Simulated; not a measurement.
Runs of the program on TaP. The structure is tetragonal, space group I4_1md (No. 109). Conventional cell: a = 3.325 Å, b = 3.325 Å, c = 11.401 Å, α = 90.00°, β = 90.00°, γ = 90.00°. Around Ta (site symmetry 2mm) lie 6 P at 2.53 to 2.54 Å. P (site symmetry 2mm) is surrounded by 6 Ta at 2.53 to 2.54 Å. The cell is a database's computed one.

```csv
task,level,cell,k mesh,atoms under strain,gap on the mesh (eV),pressure (GPa),relaxed volume (Å³/atom)
elastic constants,LDA,as given,8 × 8 × 8,relaxed,none,-7.8,-
relaxation of cell and atoms,revPBE+D4,relaxed,11 × 11 × 11,-,-,0.0,(b)
phonons,LDA,as given,8 × 8 × 8,-,none,-,-
relaxation of cell and atoms,revPBE+D3(BJ),relaxed,11 × 11 × 11,-,0.01,0.0,(a)
relaxation of cell and atoms,BLYP+D3(BJ),relaxed,11 × 11 × 11,-,-,0.0,15.43
relaxation of cell and atoms,BLYP+D4,relaxed,11 × 11 × 11,-,none,0.0,15.95
```

Alike in all rows: potentials or basis built-in PAW; no spin polarisation; cutoff (eV) 420; smearing fermi-dirac 0.05 eV.

Question: Fill in the values left out.

Answer: (a) 15.15; (b) 15.51.

Caveats: the PAW data sets come from PBE, with cores solved anew for the run's functional, which leaves a small shift of forces and pressure; the plane-wave basis is chosen anew once the cell has moved, so the energies of steps on either side of that aren't comparable (some runs); the cell is more than 3 GPa from zero pressure, which shifts response properties (some runs); elastic constants of metals need much finer meshes, so these are rough (some runs); odd divisions of the mesh miss points on the zone boundary, where band edges often lie, so the gap on the mesh can be too wide (some runs); spin-orbit coupling is left out, which moves the levels of the heavy elements (some runs); pairwise dispersion overbinds metals, which lowers pressure and volume (some runs).

A k mesh can miss the band edges, and the runs leave out spin-orbit coupling on Ta.

A gap of «none» marks a metal or a gap under the smearing width.

Runs at the PBE level aren't shown here.

Wall time of the runs: revPBE+D4 cell relaxation (4 atoms), 17 s; BLYP+D3(BJ) cell relaxation (4 atoms), 17 s; BLYP+D4 cell relaxation (4 atoms), 21 s; revPBE+D3(BJ) cell relaxation (4 atoms), 25 s; LDA phonon run, 48 s; LDA elastic-constant run (4 atoms), 73 s. They ran on 2 threads of AMD EPYC 9R45 (Zen 5) or Intel Xeon 6975P-C (Granite Rapids). Launch command: `dft run input.yaml --threads 2 --pin off --max-ram 5632MiB --backend cpu --events-out ev --progress --plain --runs-dir out`. The times give a sense of scale, and aren't a controlled comparison. The hosts were shared with other jobs. The program was a development build.
